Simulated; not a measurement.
Crystal: ZrGeSe.

```
Zr Se Ge
1.0
     3.69000    0.00000    0.00000
     0.00000    3.69000    0.00000
     0.00000    0.00000    8.24000
Zr Se Ge
2 2 2
Direct
  0.50000 0.00000 0.73200
  0.00000 0.50000 0.26800
  0.50000 0.00000 0.38200
  0.00000 0.50000 0.61800
  0.50000 0.50000 0.00000
  0.00000 0.00000 0.00000
```

- Program: an electronic-structure code
- Task: relaxation of cell and atoms
- Functional: r2SCAN
- Potentials or basis: built-in PAW
- Cutoff: 500 eV (not typed: the program's choice for these potentials)
- k mesh: 7 × 7 × 4
- Occupations: fermi-dirac, width 0.05 eV
- Spin: no spin polarisation
- Hubbard terms: Zr d U = 1 eV

At the start: volume 18.70 Å³/atom.

Question: Where does the relaxation end?

Answer: It ends after 6 steps and the volume is 19.42 Å³/atom (+3.8 %); space group P4/nmm (No. 129, to 0.05 Å).

The path:
| step | energy change (eV) | largest force (eV/Å) | volume (Å³) |
| --- | --- | --- | --- |
| 1 | 0.0000 | 0.6008 | 112.20 |
| 2 | -0.0845 | 0.0546 | 116.63 |
| 3 | -0.0857 | 0.0395 | 116.50 |
| 4 | -0.0860 | 0.0061 | 116.46 |
| 5 | -0.0861 | 0.0023 | 116.51 |
| 6 | -0.0876 | 0.0023 | 116.51 |

Final structure:
```
CELL_PARAMETERS angstrom
3.73431 0.00000 0.00000
0.00000 3.73431 0.00000
0.00000 0.00000 8.35503
ATOMIC_POSITIONS crystal
Zr 0.50000 0.00000 0.73850
Zr 0.00000 0.50000 0.26150
Se 0.50000 0.00000 0.37785
Se 0.00000 0.50000 0.62215
Ge 0.50000 0.50000 0.00000
Ge 0.00000 0.00000 0.00000
```

Caveat: the plane-wave basis is chosen anew once the cell has moved, so the energies of steps on either side of that aren't comparable; U without spin polarisation on a metal has little footing; the PAW data sets come from PBE, with cores solved anew for the run's functional, which leaves a small shift of forces and pressure.

The r2SCAN+U cell relaxation behind this (6 atoms in its input) took 2.3 min (wall time) on 2 threads of Arm Neoverse V1, with a peak memory of 0.93 GiB. Launch command: `dft run input.yaml --threads 2 --pin off --max-ram 5632MiB --backend cpu --events-out ev --progress --plain --runs-dir out`. The host was shared, and the program was a development build.
